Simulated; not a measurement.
TiPbO3:

```xyz
5
Lattice="3.9690 0.0000 0.0000 0.0000 3.9690 0.0000 0.0000 0.0000 3.9690" Properties=species:S:1:pos:R:3 pbc="T T T"
Pb    0.0000    0.0000    0.0000
Ti    1.9845    1.9845    1.9845
O     0.0000    1.9845    1.9845
O     1.9845    1.9845    0.0000
O     1.9845    0.0000    1.9845
```

Measurements of this composition are mostly on another form, of space group No. 99.

* Program: an electronic-structure code
* Task: single point
* Functional: PBE
* Potentials or basis: built-in PAW
* Cutoff: 420 eV (not typed: the program's choice for these potentials)
* k mesh: 7 × 7 × 7
* Occupations: fermi-dirac, width 0.05 eV
* Spin: no spin polarisation

On this cell: pressure -0.3 GPa; largest force zero by symmetry; band gap on the k mesh 1.84 eV, indirect (least direct gap 1.85 eV).

The same run follows on a disturbed copy (atoms moved at random, drawn with an rms of 0.05 Å):

```xyz
5
Lattice="3.9690 0.0000 0.0000 0.0000 3.9690 0.0000 0.0000 0.0000 3.9690" Properties=species:S:1:pos:R:3 pbc="T T T"
Pb    0.0297   -0.0261   -0.0189
Ti    2.0002    1.9998    2.0428
O    -0.0168    2.0081    2.0002
O     1.9948    1.9656   -0.0405
O     2.0020   -0.0070    2.0060
```

Task: What does the disturbed cell give?

Result: The energy moves by +3.4 meV/atom; pressure 0.6 GPa; largest force 0.422 eV/Å; band gap on the k mesh 1.89 eV, indirect (least direct gap 1.90 eV).

Forces on the atoms (eV/Å):
```
Pb  -0.034  0.052  0.087
Ti   0.110 -0.046 -0.027
O    0.245 -0.079 -0.217
O   -0.148  0.052  0.392
O   -0.173  0.021 -0.234
```

Stress tensor (GPa, compression positive):
```
 0.31 -0.05 -0.10
-0.05  0.27  0.06
-0.10  0.06  1.20
```

Caveats: odd divisions of the mesh miss points on the zone boundary, where band edges often lie, so the gap on the mesh can be too wide; spin-orbit coupling is left out, which as a rule narrows the gap of such compounds by several tenths of an eV.

A k mesh can miss the band edges.

Timing: of two timed runs behind this (PBE single point; inputs of 5 atoms), the shorter needed 2.1 s of wall time and the longer 15 s, on one thread of Intel Xeon at 2.3 GHz. Launch command: `dft run input.yaml --threads 1 --pin off --max-ram 3584MiB --backend cpu --events-out ev --progress --plain --runs-dir out`. The hosts were shared, and the program was a development build.
